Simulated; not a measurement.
# InP (F-43m): further runs, part 2 of 2

Earlier steps stand in the parts before.

## 4. Born charges, PBEsol

input.yaml

```yaml
crystal:
  lattice:
    - [0.0, 2.9305, 2.9305]
    - [2.9305, 0.0, 2.9305]
    - [2.9305, 2.9305, 0.0]
  atoms:
    - { symbol: In, position: [0.0, 0.0, 0.0] }
    - { symbol: P, position: [0.75, 0.75, 0.75] }
kpoints:
  mp_grid: { grid: [8, 8, 8] }
scf:
  occupations: { method: fixed }
hamiltonian:
  xc: pbesol
  pseudopotentials: { kind: all_electron, datasets: crystal }
output: {}
dielectric: {}
```

Potentials or basis: all-electron PAW datasets made for the crystal.

Launch:

```console
> dft run input.yaml --threads 1 --pin off --max-ram 3072MiB --backend cpu --events-out ev --progress --plain --runs-dir out
```

What it wrote:

```text
Warning: RAYON_NUM_THREADS=1 ignored (pool sized by the plan → 1); use --threads N
hamiltonian.pseudopotentials.datasets: crystal makes datasets for this crystal and solves the spheres of its atoms anew in each pass: cutoff 270.0 eV, the density's 1080.0 eV; for an error of 0.50 meV an atom under PBE, 1.0 meV for the cell; an energy difference from a run of another recipe may be off by several times the error for the cell, under r2SCAN by more, where some 0.1 meV an atom stays at smaller errors; in a run that uses the all-electron wave functions in the spheres, carries its plane waves along with the cell (elastic.basis: deformed) or is on a recipe of such a run or, without exact exchange, of a hybrid, they include no finite-basis correction of the energy (for plane waves above the cutoff): energies differ from those of runs with it by up to 1.1 meV an atom at a dataset_error of 0.2 meV (4 under r2SCAN), and by more at a larger error or with an open f shell (one dataset_recipe, of a run without it, keeps both alike, but for a hybrid, which always has it); P in spheres of 1.159 Å, 5 of its electrons in bands; In in spheres of 1.376 Å, 13 of its electrons in bands, 8 on its site; only band paths and densities of states list, in semicore columns, the levels of the semicore shells that are solved separately: 4s of In, 4p of In
Engine: dft, aarch64-unknown-linux-gnu
Pseudopotentials: kind: all_electron
Pseudopotential: In, paw, valence charge 21, recommended cutoff 270 eV (normal), crystal/all_electron/pbesol/scalar/gaussian/In, Koelling and Harmon's equation, gaussian nucleus
Pseudopotential: P, paw, valence charge 5, recommended cutoff 270 eV (normal), crystal/all_electron/pbesol/scalar/gaussian/P, Koelling and Harmon's equation, gaussian nucleus
Functional definition: PBEsol
  exchange = pbesol_x
  correlation = pbesol_c
davidson cushion auto → on  (no smearing: the cushion is to keep the highest requested band from converging to the state above it; pin scf.eigensolver.cushion to override)
Crystal: 2 atoms, lattice volume = 50.333 Å³
Basis set: ecut = 270 eV, 531 PW (Γ), exchange–correlation on 48×48×48 points (8 copies of the dense FFT grid, shifted against one another)
Bands: 13, of which v1, the nominal top of the filled ones, is band 9 counted from 1 (8 counted from 0)
Symmetry: 24 space group operations
k-points: 95 of 512 (irreducible under 4 space group operations, time reversal used)
Non-local potential: In, projectors of the file, l = 0: 1, l = 1: 1, l = 2: 2
Non-local potential: P, projectors of the file, l = 0: 1, l = 1: 1
PAW form: soft (Blöchl's): semilocal exchange-correlation on the pseudo side does not see the compensation charge
PAW one-centre angular grid: In, 590 points (default); XC on its mesh's 1869 points in the sphere
PAW one-centre angular grid: P, 110 points (default); XC on its mesh's 1935 points in the sphere
Initial density: superposition of atomic densities (neutral atoms: chi_scale 0, normalization atom)
Initial wavefunctions: pseudopotential atomic-orbital guess
Functional: x = pbesol(κ = 0.804, μ = 0.12345679012345678), c = pbesol(β = 0.046)
iter 1 solved again at ethr=6.86e-3 eV; its pass at ethr=1.00e-1 eV (dr2=1.24e0 eV) is discarded
SCF iter   1: F=—  HF=-169267.660840 eV  |F-HF|=—  |Δ(HF+E_count)|=         —  Δρ=3.76e-2  dr2=1.25e0  ethr=6.86e-3  ⟨swp⟩=2.7  Hψ=6900  notcnv=0
preconditioner: auto → none  [insulator: Δε(μ)=0.957 eV  Ē_g=14.142 eV  n_scr=14 (ndim 8)  ℏωp=22.2 eV  f_vac=0.001  ε∞_Penn≈3.5]
iter 2 solved again at ethr=4.64e-4 eV; its pass at ethr=6.86e-3 eV (dr2=8.34e-2 eV) is discarded
SCF iter   2: F=—  HF=-169267.339310 eV  |F-HF|=—  |Δ(HF+E_count)|=   3.22e-1  Δρ=1.47e-2  dr2=8.54e-2  ethr=4.64e-4  ⟨swp⟩=2.0  Hψ=6273  notcnv=0
SCF iter   3: F=—  HF=-169267.323125 eV  |F-HF|=—  |Δ(HF+E_count)|=   1.62e-2  Δρ=6.20e-3  dr2=1.57e-2  ethr=4.64e-4  ⟨swp⟩=3.0  Hψ=3128  notcnv=0
SCF iter   4: F=—  HF=-169267.322779 eV  |F-HF|=—  |Δ(HF+E_count)|=   3.46e-4  Δρ=7.81e-4  dr2=2.37e-4  ethr=8.70e-5  ⟨swp⟩=2.0  Hψ=3325  notcnv=0
SCF iter   5: F=—  HF=-169267.322664 eV  |F-HF|=—  |Δ(HF+E_count)|=   1.15e-4  Δρ=2.68e-4  dr2=1.54e-5  ethr=1.32e-6  ⟨swp⟩=3.0  Hψ=4025  notcnv=0
SCF iter   6: F=—  HF=-169267.322694 eV  |F-HF|=—  |Δ(HF+E_count)|=   3.00e-5  Δρ=3.75e-5  dr2=7.23e-7  ethr=8.54e-8  ⟨swp⟩=3.0  Hψ=4085  notcnv=0
SCF iter   7: F=—  HF=-169267.322694 eV  |F-HF|=—  |Δ(HF+E_count)|=   2.32e-7  Δρ=2.43e-6  dr2=3.68e-9  ethr=4.02e-9  ⟨swp⟩=3.0  Hψ=3794  notcnv=0
SCF iter   8: F=—  HF=-169267.322694 eV  |F-HF|=—  |Δ(HF+E_count)|=   4.07e-9  Δρ=5.86e-7  dr2=2.08e-10  ethr=2.05e-11  ⟨swp⟩=3.0  Hψ=3967  notcnv=0
SCF iter   9: F=-169267.322694 eV  HF=-169267.322694 eV  |F-HF|=2.91e-11  |Δ(HF+E_count)|=    0.00e0  Δρ=7.08e-8  dr2=1.62e-12  ethr=1.15e-12  ⟨swp⟩=3.1  Hψ=3301  notcnv=0
SCF 1 converged in 9 iterations: F = -169267.322694 eV  dr2 = 1.62e-12
the response reads at least the filled bands of the reference SCF and the lowest empty band at each k-point, and that SCF's band table does not vouch for those bands. The notice of the band table in this run's record says why
DFPT response loops at Γ: preconditioner auto → none (the input reference at scf.mixing.eps_inf says where Resta's filter doesn't serve); β = 0.50; Broyden in place of MSR1
WARN: field response: the 8×8×8 k-mesh looks too coarse for the field response at k = (0.0000, 0.0000, 0.0000), direct gap 0.615 eV: take ε∞, Z* and everything formed from them as unconverged in the mesh. The response there varies over an interband length of 3.61 Å as this mesh's differences read it, which a coarse mesh reads short; the mesh's real-space period, 33.2 Å, is under 14 times that, 50.5 Å: points inside a basis were not begun: none includes the bands' part inside the spheres of datasets made for the crystal; else type a denser kpoints.mp_grid, and compare
SCF converged after 9 iterations
Free energy (F): -169267.322694 eV
Harris-Foulkes:  -169267.322694 eV  (|F-HF|=2.91e-11)
Internal energy: -169267.322694 eV  (E = F + TS)
E sigma→0 (E₀):  -169267.322694 eV
Past the cutoff: waves up to 1.5 times it would add -0.000177 eV an atom, which no energy here includes
By the cutoff:   a pressure is off by up to 0.011 GPa (6 times that energy over an atom's volume, and 0.004 GPa: a bound that held against runs at twice the plane waves)
Past the cutoffs: a stress includes 0.0015 GPa for waves and charges beyond them
In the spheres:  the bands' charges fall short by 1.2e-6 e at most (sound up to 1e-3), those of shells solved beside the bands by 5.2e-8 e (sound up to 5e-4)
Fermi energy:    8.998993 eV
--- Per-component energies (eV) ---
  E_band       = -16.008772
  E_kinetic    = 167.932514
  E_local      = -3780.339071  (includes V_loc(G=0)·N_el)
  E_nonlocal   = 280.409811
  E_hartree    = 1829.862962
  E_xc         = -100.182725
  E_vxc        = -127.025073  (∫ρ·V_xc dr)
  E_paw        = -172108.383736  (= ΣΔE_a)
  E_vpaw       = -7491.560842  (= ΣTr[D̂ρ^β])
  E_ewald      = -2831.470370
  E_smearing   = -0.000000  (= −TS)
  E_closure    = 7274.847921  (closes the sum)
  Σ components = -169267.322694   (vs F -169267.322694, Δ=0.00e0)
  The terms above E_closure are by the made datasets' own strengths, without shells solved beside the bands.
--- Band table (eV; the first three rows and the last of 95) ---
  k-point 0: bands = ["-5.1611", "-5.1611", "-5.1611", "-5.0057", "-5.0057", "-2.5466", "8.9990", "8.9990", "8.9990", "9.6136", "13.0119", "13.0119", "13.0119"]
  k-point 1: bands = ["-5.1805", "-5.1536", "-5.1536", "-5.0056", "-5.0056", "-2.3664", "7.4258", "8.8094", "8.8094", "10.5784", "13.1548", "13.2923", "13.2923"]
  k-point 2: bands = ["-5.2248", "-5.1374", "-5.1374", "-5.0031", "-5.0031", "-1.8629", "5.5145", "8.4332", "8.4332", "10.7041", "13.7173", "13.7173", "14.2225"]
  k-point 94: bands = ["-5.3151", "-5.1005", "-5.0635", "-5.0272", "-4.9905", "-0.0522", "3.3403", "5.9996", "6.0357", "13.1933", "13.3383", "14.4707", "15.0728"]
--- Dielectric response (ions clamped): 1 representative field direction + reference, on 95 of 512 k-points (Σ response iterations 9) ---
  k mesh reduced under 4 symmetry operations, with k and −k counted as one. Each operation leaves every solved perturbation unchanged. A smaller set is not considered because the run solves the response to a homogeneous field
  ε∞ (high-frequency dielectric tensor):
       10.871606     0.000000    -0.000000
       -0.000000    10.871606     0.000000
        0.000000    -0.000000    10.871606
  Born effective charges Z* (e; rows j = field, columns β = displacement):
    site 0:
         2.51291   -0.00000    0.00000
        -0.00000    2.51291    0.00000
        -0.00000   -0.00000    2.51291
    site 1:
        -2.51291    0.00000   -0.00000
         0.00000   -2.51291   -0.00000
         0.00000    0.00000   -2.51291
  Z* charge neutrality: 8.644e-5 e pre-enforcement
  k-mesh period / interband length: 33.2 Å / 3.61 Å = 9.19 at k = (0.0000, 0.0000, 0.0000), direct gap 0.615 eV — UNDER 14: by this measure the k-mesh is too coarse for the response
```

Run time: 52 s. Hardware: 1 thread of Arm Neoverse V2, shared host; peak memory 0.91 GiB.

Results:

| Item | Value |
| --- | --- |
| Free energy | -169267.3227 eV |
| Band gap on the k mesh | 0.61 eV, direct |

Caveat: the program warned that the printed levels may be off, so bands, gaps and densities of states are rough; spin-orbit coupling is left out, which moves the levels of the heavy elements.

## 5. Band structure, LDA

input.yaml

```yaml
crystal:
  lattice:
    - [0.0, 2.9305, 2.9305]
    - [2.9305, 0.0, 2.9305]
    - [2.9305, 2.9305, 0.0]
  atoms:
    - { symbol: In, position: [0.0, 0.0, 0.0] }
    - { symbol: P, position: [0.75, 0.75, 0.75] }
kpoints:
  mp_grid: { grid: [8, 8, 8] }
  band_path:
    path:
      - [0.0, 0.0, 0.0]
      - [0.5, 0.0, 0.5]
      - [0.5, 0.25, 0.75]
      - [0.375, 0.375, 0.75]
      - [0.0, 0.0, 0.0]
      - [0.5, 0.5, 0.5]
      - [0.625, 0.25, 0.625]
      - [0.5, 0.25, 0.75]
    npoints: 6
scf:
  occupations: { method: fermi_dirac, width: 0.05 }
hamiltonian:
  xc: lda
  pseudopotentials: { kind: all_electron, lapw: { basis_error: 0.001 } }
output:
  forces: true
  stress: true
  eigenvalues: true
```

Potentials or basis: all-electron LAPW, scalar-relativistic.

Launch:

```console
> dft run input.yaml --threads 1 --pin off --max-ram 3072MiB --backend cpu --events-out ev --progress --plain --runs-dir out
```

Run time: 11 s. Hardware: 1 thread of Arm Neoverse V2, shared host; peak memory 0.25 GiB.

Results (log left out):

* Free energy: -169185.2141 eV
* Pressure: -1.2 GPa
* Band gap on the k mesh: 0.48 eV, direct
* Band gap along the path: 0.48 eV, direct

Levels at the corners of the path, in eV from the valence-band top:
| point | band 15 | band 16 | band 17 | band 18 | band 19 | band 20 |
| --- | --- | --- | --- | --- | --- | --- |
| Γ | 0.00 | 0.00 | 0.00 | 0.48 | 3.96 | 3.96 |
| X | -5.88 | -2.36 | -2.36 | 1.60 | 2.12 | 8.98 |
| W | -5.73 | -3.00 | -2.97 | 4.18 | 4.26 | 5.40 |
| K | -5.73 | -3.37 | -1.97 | 2.20 | 4.27 | 7.37 |
| Γ | 0.00 | 0.00 | 0.00 | 0.48 | 3.96 | 3.96 |
| L | -5.84 | -0.99 | -0.99 | 1.31 | 4.70 | 4.70 |
| U | -5.73 | -3.37 | -1.97 | 2.20 | 4.27 | 7.37 |
| W | -5.73 | -3.00 | -2.97 | 4.18 | 4.26 | 5.40 |

Caveat: spin-orbit coupling is left out, which moves the levels of the heavy elements.

## 6. Summary

| task | level | potentials or basis | spin | k mesh | cutoff (eV) | smearing | basis error allowed | gap on the mesh (eV) | pressure (GPa) |
| --- | --- | --- | --- | --- | --- | --- | --- | --- | --- |
| band structure | LDA | all-electron LAPW, relativistic spinors | SOC, no magnetisation | 6 × 6 × 6 | 245 | fermi-dirac 0.05 eV | 0.001 eV/atom | 0.45 | -1.3 |
| band structure | r2SCAN | all-electron LAPW, scalar-relativistic | off | 8 × 8 × 8 | 245 | fermi-dirac 0.05 eV | 0.001 eV/atom | 1.16 | 1.7 |
| Born charges | PBEsol | all-electron PAW datasets made for the crystal | off | 8 × 8 × 8 | 270 | fixed | - | 0.61 | - |
| band structure | LDA | all-electron LAPW, scalar-relativistic | off | 8 × 8 × 8 | 245 | fermi-dirac 0.05 eV | 0.001 eV/atom | 0.48 | -1.2 |

Alike in all rows: cell as given.

Caveats: spin-orbit coupling is left out, which moves the levels of the heavy elements (some runs); the program warned that the printed levels may be off, so bands, gaps and densities of states are rough (some runs).

Compare energies only between runs with the same functional and basis.

## 7. How close it comes

Step 2. Measured gap of InP: 1.4236 eV (direct; 1.6 K; a printed reference work, data compilation). This calculation gives 0.45 eV (-0.98 eV). The value is that of LDA, without temperature or zero-point motion. Semilocal functionals fall short of measured gaps as a rule.

Step 3. Against the measured gap of InP, 1.4236 eV (direct; 1.6 K; a printed reference work, data compilation), the calculated 1.16 eV is off by -0.26 eV. Spin-orbit coupling on In is left out. The value is that of r2SCAN, without temperature or zero-point motion.

Step 4. A measured gap of InP is 1.4236 eV (direct; 1.6 K; a printed reference work, data compilation); the calculated 0.61 eV misses it by -0.81 eV. Spin-orbit coupling on In is left out. The value is that of PBEsol, without temperature or zero-point motion. Semilocal functionals fall short of measured gaps as a rule.

Step 5. Against the measured gap of InP, 1.4236 eV (direct; 1.6 K; a printed reference work, data compilation), the calculated 0.48 eV is off by -0.94 eV. Spin-orbit coupling on In is left out. The value is that of LDA, without temperature or zero-point motion. Semilocal functionals fall short of measured gaps as a rule.
